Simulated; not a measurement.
# Ti$_{2}$Sn: computed properties

Level of theory: DFT r2SCAN, scalar-relativistic, plane waves, PAW.

Plane waves to 500 eV, a k mesh through Γ of 12×12×6 on the computed 6-atom cell and Gaussian smearing (0.10 eV); no spin polarisation.

The structure is relaxed at this level of theory with its symmetry kept. Whether it is the stable form of this composition wasn't checked.

It takes space group P6_3/mmc (No. 194, hexagonal). The conventional cell has a = 4.730 Å, b = 4.730 Å, c = 5.618 Å, α = 90.00°, β = 90.00°, γ = 120.00°. Ti (site symmetry -6m2) is surrounded by 5 Sn at 2.73 to 2.81 Å and 6 Ti at 3.07 Å. Around Ti (site symmetry -3m) lie 8 Ti at 2.81 to 3.07 Å and 6 Sn at 3.07 Å. Sn (site symmetry -6m2) is surrounded by 11 Ti at 2.73 to 3.07 Å.

- Volume per atom: 18.14 Å³
- Formation energy from the elements' standard states (uncorrected): -0.381 eV/atom
- Generalised Kohn–Sham band gap: none (metal)
- Density of states at the Fermi level: 0.11 states/eV per cell (so small that it hangs on the mesh: a semimetal, or crossings between mesh points)
- Löwdin character within 0.5 eV of the Fermi level: Ti 3d 90 %
- Bulk modulus: 123 GPa
- Its pressure derivative: 4.2
- Bader charges (e): Ti (2 in the cell) 0.81, Ti (2 in the cell) 0.77, Sn (2 in the cell) -1.58

Timing: 11 of the runs behind this (inputs of 2 to 6 atoms) needed 15 s to 4.6 min of wall time each (median 2.3 min), on 1 to 4 threads of Arm Neoverse V2 (where recorded). Of these: r2SCAN fixed-volume relaxation (7 runs), 98 s to 2.9 min each on one thread; r2SCAN cell relaxation, 4.6 min on one thread. This isn't a like-for-like benchmark. Some hosts were shared with other jobs. The program was a development build.
